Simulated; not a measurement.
**GdTiGe (P4/nmm): equation of state**

One table from this session's results is given with a row withheld; the runs are named, their logs left out.

Computed with an electronic-structure code (DFT r²SCAN, scalar-relativistic, plane waves, PAW, unless a step's input says otherwise).

2 further runs of the same task are left out: 2 that didn't finish.

### The structure to begin with

The structure is tetragonal, space group P4/nmm (No. 129). The conventional cell has a = 4.049 Å, b = 4.049 Å, c = 7.850 Å, α = 90.00°, β = 90.00°, γ = 90.00°. Gd (site symmetry 4mm) has 5 Ge at 3.01 to 3.24 Å and 4 Ti at 3.42 Å as nearest neighbours. Ti (site symmetry -4m2) has 4 Ge at 2.74 Å and 4 Ti at 2.86 Å as nearest neighbours. Around Ge (site symmetry 4mm) lie 4 Ti at 2.74 Å and 4 Gd at 3.01 Å.

As a file:

```
Gd Ti Ge
1.0
     4.04947    0.00000    0.00000
     0.00000    4.04947    0.00000
     0.00000    0.00000    7.84960
Gd Ti Ge
2 2 2
Direct
  0.50000 0.00000 0.64823
  0.00000 0.50000 0.35177
  0.00000 0.00000 0.00000
  0.50000 0.50000 0.00000
  0.50000 0.00000 0.23547
  0.00000 0.50000 0.76453
```

This cell comes from an earlier session at r²SCAN: 21.453 Å³/atom at -0.05 GPa, on a 8×8×4 mesh.

Volume factors to run: 0.980, 1.020, 0.960, 1.040, 1.070.

Set-up of the first run:

Contents of input.yaml:

```yaml
crystal:
  lattice:
    - [4.0222898562, 0.0, 0.0]
    - [0.0, 4.0222898562, 0.0]
    - [0.0, 0.0, 7.7969187981]
  atoms:
    - { symbol: Gd, position: [0.5, 0.0, 0.6482263697], spin: 7.98 }
    - { symbol: Gd, position: [0.0, 0.5, 0.3517736303], spin: 7.98 }
    - { symbol: Ti, position: [0.0, 0.0, 0.0] }
    - { symbol: Ti, position: [0.5, 0.5, 0.0] }
    - { symbol: Ge, position: [0.5, 0.0, 0.2354677811] }
    - { symbol: Ge, position: [0.0, 0.5, 0.7645322189] }
basis:
  ecutwfc: 500
  ecutrho_ratio: 4
kpoints:
  mp_grid: { grid: [8, 8, 4] }
hamiltonian:
  xc: r2scan
scf:
  occupations: { method: gaussian, width: 0.05 }
output:
  forces: true
  stress: true
  eigenvalues: true
  populations: true
magnetization:
  spin_polarized: true
relax:
  f_tol: 0.01
  max_steps: 40
  cell: { stress_tol: 0.1, fix: [volume] }
```

Started as:

```bash
dft run input.yaml --threads 4 --pin off --max-ram 8192MiB --backend cpu --events-out ev --progress --plain --runs-dir out
```

Steps of the session up to this table: Scaling the volume by 0.980; Volume × 1.020; Scaling the volume by 0.960; Scaling the volume by 1.040; At 1.070 of the relaxed volume.

One of the session's tables, all rows but one given; the rest of the session is left out.

It belongs to the step «The fit». 

```
volume (Å³/atom)  energy (meV/atom)  pressure (GPa)
          20.595               9.89            3.84
          21.024                  ?               ?
          21.453               0.00           -0.05
          21.882               2.34           -1.70
          22.311               8.90           -3.19
          22.955              25.72           -5.12
```

Q: Estimate the row for volume (Å³/atom) = 21.024 from the others.

Worked estimate for «energy (meV/atom)». A straight line through the neighbours (20.595, 9.89) and (21.453, 0.00) gives 9.89 + (0.00 − 9.89) × (21.024 − 20.595) / (21.453 − 20.595) = 4.94; a parabola fitted to 3 rows on both sides gives 2.52.

**Answer.** energy (meV/atom): 2.36; pressure (GPa): 1.81. In «energy (meV/atom)» the line misses by +2.58 and the parabola by +0.16.

Limits of these values: Warnings in the runs' records: given moment on shells, stability check not made.

Run times: 6 of the runs behind this (inputs of 6 atoms) needed 1.9 to 7.8 min of wall time each (median 2.3 min), on 4 threads of AMD EPYC (Zen 3) or Intel Xeon Platinum 8488C (Sapphire Rapids). The hosts were shared with other jobs. The program was a development build.
